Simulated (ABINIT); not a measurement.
Crystal: InP.

```
In P
1.0
     4.16811    0.00000    0.00000
    -2.08406    3.60969    0.00000
     0.00000    0.00000    6.83999
In P
2 2
Direct
  0.33333 0.66667 0.00020
  0.66667 0.33333 0.50020
  0.33333 0.66667 0.37480
  0.66667 0.33333 0.87480
```

Measurements of this composition are mostly on another form, of space group No. 216.

Base run:

- Program: ABINIT 10.8.3 (patched build)
- Functional: AM05
- Potentials or basis: JTH PAW PBE v2.0
- Cutoff: 599 eV
- k mesh: 7 × 7 × 4
- Occupations: fermi-dirac, width 0.05 eV
- Spin: no spin polarisation

Its results: band gap on the k mesh 0.63 eV, direct; pressure -0.6 GPa; largest force 0.006 eV/Å.

Question: After a change of settings the same cell gave: band gap on the k mesh 0.95 eV, direct; pressure 2.5 GPa; largest force 0.004 eV/Å. Which change was it?
A. functional from AM05 to SOGGA
B. functional from AM05 to PBEsol; k mesh from 7 × 7 × 4 to 3 × 3 × 2
C. functional from AM05 to HCTH407

Answer: C.

Caveats: the PAW data sets were made with another functional, which shifts forces and pressure a little; spin-orbit coupling is left out, which moves the levels of the heavy elements.

Runs at the PBE level aren't shown here.

Wall time of the runs with 4 atoms in the input: PBEsol single point, 29 s; AM05 band structure, 2.9 min; SOGGA band structure, 3.4 min; HCTH407 band structure, 4.2 min. They ran on one thread of Arm Neoverse V1. Launch command: `abinit run.abi > log 2>&1`. The times give a sense of scale, and aren't a controlled comparison. The hosts were shared, so the times are rough.
